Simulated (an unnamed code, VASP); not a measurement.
# One calculation of Ti2O, two programs

File INCAR:

```
SYSTEM = Ti2O
  ALGO = Normal
  EDIFF = 1E-7
  EDIFFG = -0.01
  ENCUT = 600
  IBRION = 2
  ISIF = 3
  ISMEAR = -1
  LASPH = .True.
  LCHARG = .False.
  LMIXTAU = .True.
  LREAL = .False.
  LWAVE = .False.
  METAGGA = R2SCAN
  NELM = 80
  NSW = 60
  PREC = Accurate
  SIGMA = 0.05
```

The input KPOINTS:

```
k-points
0
Gamma
  10 10 6
  0 0 0
```

The input POSCAR:

```
Ti2O
1.0
    2.9194000000      0.0000000000      0.0000000000
   -1.4597000000      2.5282745638      0.0000000000
    0.0000000000      0.0000000000      4.7130000000
Ti O
2 1
Direct
    0.3333333333      0.6666666667      0.7212600000
    0.6666666667      0.3333333333      0.2787400000
    0.0000000000      0.0000000000      0.0000000000
```

input.yaml

```yaml
crystal:
  lattice:
    - [2.9194, 0.0, 0.0]
    - [-1.4597, 2.5282745638, 0.0]
    - [0.0, 0.0, 4.713]
  atoms:
    - { symbol: Ti, position: [0.3333333333, 0.6666666667, 0.72126] }
    - { symbol: Ti, position: [0.6666666667, 0.3333333333, 0.27874] }
    - { symbol: O, position: [0.0, 0.0, 0.0] }
hamiltonian:
  xc: r2scan
  pseudopotentials: { kind: paw }
kpoints:
  mp_grid: { grid: [10, 10, 6] }
scf:
  occupations: { method: fermi_dirac, width: 0.05 }
output:
  forces: true
  stress: true
  eigenvalues: true
relax:
  f_tol: 0.01
  max_steps: 40
  cell: { stress_tol: 0.05 }
```

Alike in both runs: task relaxation of cell and atoms; functional r2SCAN; k mesh 10 × 10 × 6; occupations fermi-dirac, width 0.05 eV; no spin polarisation.

|  | VASP | unnamed code |
| --- | --- | --- |
| version | VASP 6.6.1 | unnamed code |
| potentials or method | VASP PAW PBE potentials, release 64 (Ti_sv, O) | unnamed-code PAW |
| plane-wave cutoff (eV) | 600 | 500 |
| valence electrons in the cell | 30 | 30 |

```tsv
	VASP	unnamed code	unnamed code less VASP
gap on the k mesh at the Fermi level, each at its own relaxed structure (eV)	none	none	-
relaxed volume (Å³/atom)	12.16	12.11	-0.057
relaxed cell length with the largest relative difference (Å)	4.827	4.816	-0.0109
energy change over the relaxation (meV/atom)	-33	-31	+1.9
```

A gap of «none» marks a metal or a gap that the smearing closes.

Caveats: semilocal functionals often make such compounds metallic where correlation or magnetic order opens a gap, which also shifts bond lengths; the PAW data sets were made with another functional, which shifts forces and pressure a little (VASP); the plane-wave basis is chosen anew once the cell has moved, so the energies of steps on either side of that aren't comparable (unnamed code); the PAW data sets come from PBE, with cores solved anew for the run's functional, which leaves a small shift of forces and pressure (unnamed code). Zero-point motion and thermal expansion aren't in these numbers.

Time and hardware:

- unnamed code: 22 s of wall time on 2 threads of an Arm Neoverse V1, started by `dft run input.yaml --threads 2 --pin off --max-ram 5632MiB --backend cpu --events-out ev --progress --plain --runs-dir out`.

Each time is that of a single run on a host shared with other jobs, which can slow it. The unnamed code's time covers its whole relaxation, of 6 steps. The unnamed code was a development build.
